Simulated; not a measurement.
## NaYF4, one structure, two calculations

Cell: a computed structure from the Materials Project (it need not be an observed phase).

Space group P-6 (No. 174); a = 5.9646, c = 6.9758 Å, γ = 120.00°.

| site | Wyckoff | site symmetry | x | y | z |
| --- | --- | --- | --- | --- | --- |
| Na1 | 2g | 3.. | 0.0000 | 0.0000 | 0.7850 |
| Na3 | 1c | -6.. | 0.3333 | 0.6667 | 0.0000 |
| Y4 | 2i | 3.. | 0.6667 | 0.3333 | 0.2461 |
| Y6 | 1d | -6.. | 0.3333 | 0.6667 | 0.5000 |
| F7 | 3k | m.. | 0.9112 | 0.3017 | 0.5000 |
| F8 | 3j | m.. | 0.8942 | 0.2754 | 0.0000 |
| F11 | 6l | 1 | 0.0753 | 0.6766 | 0.2627 |

One atom of each set is listed.

First run. Computed with an electronic-structure code: DFT, PBE, plane waves and PAW, scalar-relativistic, 420 eV cutoff, Γ-centred 4×4×3 k-points, Fermi–Dirac smearing 0.02 eV.

```
site  V_zz (10²¹ V/m²)     η
 Na1              1.64  0.00
 Na3             -0.35  0.00
  Y4             -0.19  0.00
  Y6             -4.86  0.00
  F7             -3.13  0.38
  F8             -4.36  0.02
 F11              3.18  0.54
```

Second run. The same atoms and settings, except that the functional is r2SCAN and the cutoff is 500 eV.

Task: Given the first result, estimate the second.

Result: 

```json
{"site": "Na1", "V_zz": "1.69", "η": "0.00", "change of V_zz": "+0.05"}
{"site": "Na3", "V_zz": "-0.36", "η": "0.00", "change of V_zz": "-0.01"}
{"site": "Y4", "V_zz": "-0.090", "η": "0.00", "change of V_zz": "+0.10"}
{"site": "Y6", "V_zz": "-5.07", "η": "0.00", "change of V_zz": "-0.21"}
{"site": "F7", "V_zz": "-3.06", "η": "0.37", "change of V_zz": "+0.07"}
{"site": "F8", "V_zz": "-4.26", "η": "0.02", "change of V_zz": "+0.10"}
{"site": "F11", "V_zz": "3.03", "η": "0.50", "change of V_zz": "-0.15"}
```

The largest change of V_zz is on Y6, from -4.86 to -5.07. In per cent, |V_zz| changes by +3 on Na, +4 on Y, -5 to -2 on F (all sites that start above 0.5).

Without spin–orbit coupling (the program notes it for Y) the gradients can shift by some per cent, and by up to a factor of two, as the program warns.

Of two timed runs behind this (inputs of 18 atoms), the shorter needed 22 s of wall time and the longer 40 s, on one thread of Intel Xeon Platinum 8488C (Sapphire Rapids). Launch command: `dft run input.yaml --threads 1 --pin off --max-ram 2560MiB --backend cpu --events-out ev --progress --plain --runs-dir out`. The hosts were shared, so the times are rough. The program was a development build.
